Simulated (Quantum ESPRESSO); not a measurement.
## AgPt: equation of state with LDA

AgPt:

```xyz
2
Lattice="2.7830 0.0000 0.0000 -1.3915 2.4102 0.0000 0.0000 0.0000 4.7951" Properties=species:S:1:pos:R:3 pbc="T T T"
Pt    1.3915    0.8034    0.0000
Ag    0.0000    0.0000    2.3976
```

The cell comes from a database or a generator and needn't be the stable form of this composition.

```json
{"Program": "Quantum ESPRESSO 7.5", "Task": "equation of state", "Functional": "LDA", "Potentials or basis": "GBRV 1.5 LDA", "Cutoff": "762 eV", "Density cutoff": "6095 eV", "k mesh": "11 × 11 × 6", "Occupations": "fermi-dirac, width 0.05 eV", "Spin": "no spin polarisation", "Form of the LDA correlation": "PZ81", "Mixing beta": "0.5", "Most SCF iterations": "120", "SCF threshold": "4e-10 Ry"}
```

| Quantity | Value |
| --- | --- |
| Equilibrium volume | 15.30 Å³/atom |
| Bulk modulus at fixed shape and positions | 218 GPa |
| Pressure derivative of the bulk modulus | 5.4 |

Energy against volume, from the lowest point:
```
volume (Å³/atom)  energy (meV/atom)
          15.117               0.66
          15.439               0.00
          15.760               7.98
          16.082              23.59
          16.404              45.80
          16.725              73.80
          17.047             106.77
```

All runs of the series together: 110 s on 2 threads of Intel(R) Xeon(R) 6975P-C (Granite Rapids), with other jobs on the host.

Caveat: the cell was scaled at fixed shape and fractional positions, which overstates the stiffness of a crystal with free parameters, most of all of layers and chains. The run has no spin-orbit coupling, so splittings on Pt are missing.
